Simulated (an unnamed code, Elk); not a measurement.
Band gaps in eV at fixed geometries, by all-electron LAPW in the unnamed code (scalar-relativistic unless marked SOC) and, for TB-mBJ, by APW+lo in Elk 11.2.3 with local patches. Gaps are the smallest found on the k mesh and a high-symmetry path, without spin polarisation; semilocal functionals give too small gaps, and those under 0.4 eV may close off the mesh.

Columns without SOC leave out spin–orbit coupling, which matters for heavy atoms.

Geometries are held fixed; prototypes and MP cells needn't be known phases:

CuCl: R3m, a = 3.81 Å, b = 3.81 Å, c = 9.16 Å, α = 90.00°, β = 90.00°, γ = 120.00°; Cu 3a (0.333 0.667 0.678), Cl 3a (0.333 0.667 0.422); MP-relaxed cell mp-22914; 10×10×10 mesh, smearing 0.03 eV
RaF2: Fm-3m, a = 6.37 Å, b = 6.37 Å, c = 6.37 Å, α = 90.00°, β = 90.00°, γ = 90.00°; Ra 4a (0.000 0.000 0.000), F 8c (0.250 0.750 0.750); COD 1010655, reported, may be off; 8×8×8 mesh, smearing 0.03 eV
Na2Te: Fm-3m, a = 7.31 Å, b = 7.31 Å, c = 7.31 Å, α = 90.00°, β = 90.00°, γ = 90.00°; Na 8c (0.250 0.750 0.750), Te 4a (0.000 0.000 0.000); COD 1010877, reported, may be off; 8×8×8 mesh, smearing 0.03 eV
CaF2: Fm-3m, a = 5.46 Å, b = 5.46 Å, c = 5.46 Å, α = 90.00°, β = 90.00°, γ = 90.00°; Ca 4a (0.000 0.000 0.000), F 8c (0.250 0.750 0.750); COD 5000222, reported; 8×8×8 mesh, smearing 0.02 eV
Na2S: Fm-3m, a = 6.53 Å, b = 6.53 Å, c = 6.53 Å, α = 90.00°, β = 90.00°, γ = 90.00°; Na 8c (0.250 0.750 0.750), S 4a (0.000 0.000 0.000); COD 1011374, reported; 8×8×8 mesh, smearing 0.02 eV

```json
{"compound": "CuCl (R3m)", "PBE": "0.58", "LDA": "0.44", "PBEsol": "0.47", "PBE + SOC": "?", "TB-mBJ (Elk)": "1.80"}
{"compound": "RaF2 (Fm-3m)", "PBE": "?", "LDA": "–", "PBEsol": "–", "PBE + SOC": "5.87", "TB-mBJ (Elk)": "9.37"}
{"compound": "Na2Te (Fm-3m)", "PBE": "2.05", "LDA": "–", "PBEsol": "–", "PBE + SOC": "1.81", "TB-mBJ (Elk)": "–"}
{"compound": "CaF2 (Fm-3m)", "PBE": "7.29", "LDA": "–", "PBEsol": "–", "PBE + SOC": "–", "TB-mBJ (Elk)": "?"}
{"compound": "Na2S (Fm-3m)", "PBE": "2.51", "LDA": "?", "PBEsol": "2.39", "PBE + SOC": "–", "TB-mBJ (Elk)": "4.79"}
```

(1) Give the missing entry: row "CuCl (R3m)", column "PBE + SOC".

(2) Fill in "PBE" for the row "RaF2 (Fm-3m)".

(3) Fill in "LDA" for the row "Na2S (Fm-3m)".

(4) Give the missing entry: row "CaF2 (Fm-3m)", column "TB-mBJ (Elk)".

Results:

(1) 0.53.

(2) 6.07.

(3) 2.27.

(4) 10.19.

Wall time of the runs with 2 to 3 atoms in the input: unnamed code (12 runs), 4.5 s to 2.4 min each. They ran on one thread of various AMD EPYC, Arm Neoverse and Intel Xeon processors (where recorded). The times give a sense of scale. Some hosts were shared with other jobs. The unnamed code was a development build.
